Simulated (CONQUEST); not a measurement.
CuPd (Skaergaardite):

```
CELL_PARAMETERS angstrom
2.98800 0.00000 0.00000
0.00000 2.98800 0.00000
0.00000 0.00000 2.98800
ATOMIC_POSITIONS crystal
Pd 0.50000 0.50000 0.50000
Cu 0.00000 0.00000 0.00000
```

- Program: CONQUEST 1.3
- Task: single point
- Functional: PBEsol
- Potentials or basis: PseudoDojo NC PBEsol, DZP, grid cutoff 150 Ha
- k mesh: 9 × 9 × 9
- Occupations: fermi-dirac, width 0.05 eV
- Spin: no spin polarisation

On this cell: pressure -3.4 GPa; largest force zero by symmetry; band gap on the k mesh none (metal or under the smearing width).

The same run follows on a disturbed copy (atoms moved at random, drawn with an rms of 0.05 Å):

```
CELL_PARAMETERS angstrom
2.98800 0.00000 0.00000
0.00000 2.98800 0.00000
0.00000 0.00000 2.98800
ATOMIC_POSITIONS crystal
Pd 0.50695 0.48933 0.50048
Cu 0.99459 0.98765 0.01397
```

Question: What does the disturbed cell give?

Answer: The energy (extrapolated to zero smearing) moves by +4.8 meV/atom; pressure -3.0 GPa; largest force 0.383 eV/Å; band gap on the k mesh none (metal or under the smearing width).

Forces in eV/Å, atoms in the order of the input:
```
Pd  -0.257 -0.029  0.282
Cu   0.247  0.025 -0.275
```

Stress tensor (GPa, compression positive):
```
-3.05  0.02 -0.25
 0.02 -2.90 -0.03
-0.25 -0.03 -3.12
```

Caveats: the basis of atomic orbitals isn't converged, which shifts pressures, moduli and gaps.

Of two timed runs behind this (PBEsol single point), the shorter needed 90 s of wall time and the longer 91 s, on one thread of Intel Xeon 6975P-C (Granite Rapids). Launch command: `OMP_NUM_THREADS=1 Conquest`. The hosts were shared, so the times are rough.
